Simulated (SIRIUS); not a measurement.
**SiO2 in SIRIUS: the effect of functional**

SiO2:

```
CELL_PARAMETERS angstrom
5.06907 0.00000 0.00000
-2.53454 4.38995 0.00000
0.00000 0.00000 8.55849
ATOMIC_POSITIONS crystal
Si 0.33333 0.66667 0.43713
Si 0.33333 0.66667 0.06287
Si 0.66667 0.33333 0.56287
Si 0.66667 0.33333 0.93713
O 0.42126 0.00000 0.00000
O 0.33333 0.66667 0.25000
O 0.66667 0.33333 0.75000
O 0.00000 0.57874 0.50000
O 0.57874 0.57874 0.00000
O 0.57874 0.00000 0.50000
O 0.42126 0.42126 0.50000
O 0.00000 0.42126 0.00000
```

The cell comes from a database or a generator and needn't be the stable form of this composition.

Alike in all runs:

* Program: SIRIUS 7.12.0
* Task: single point
* Potentials or basis: PseudoDojo 0.4.1 PBE standard (scalar relativistic)
* Cutoff: 1152 eV
* Density cutoff: 4606 eV
* k mesh: 3 × 3 × 2
* Occupations: fermi-dirac, width 0.05 eV
* Spin: no spin polarisation

| functional | gap on the mesh (eV) | pressure (GPa) | largest force (eV/Å) |
| --- | --- | --- | --- |
| LDA | ? | ? | ? |
| PBE | 5.66 | 3.6 | 0.22 |
| PBEsol | 5.65 | 2.5 | 0.18 |
| RPBE | 5.82 | 4.5 | 0.25 |
| revPBE | 5.90 | 4.4 | 0.24 |
| BLYP | 5.65 | 5.9 | 0.31 |
| PW91 | 5.72 | 3.6 | 0.23 |
| AM05 | 5.79 | 2.8 | 0.17 |
| WC | 5.77 | 2.7 | 0.17 |
| BP86 | 5.78 | 4.0 | 0.23 |
| RGE2 | 5.83 | 3.2 | 0.19 |

Question: What does the run with functional LDA give?

Answer: gap on the mesh 5.34 eV; pressure 1.8 GPa; largest force 0.16 eV/Å.

Caveats: all runs use coarse meshes; the potentials were made for another functional, which shifts forces and pressure (some runs).

Cost: 11 timed runs behind this (inputs of 12 atoms) needed 36 to 49 s of wall time each (median 43 s), on 4 threads of Intel Xeon 6975P-C (Granite Rapids). Among them: RPBE single point, 36 s; BLYP single point, 40 s; PBE single point, 41 s; AM05 single point, 43 s; RGE2 single point, 46 s; PBEsol single point, 49 s. This isn't a like-for-like benchmark. The hosts were shared, so the times are rough.
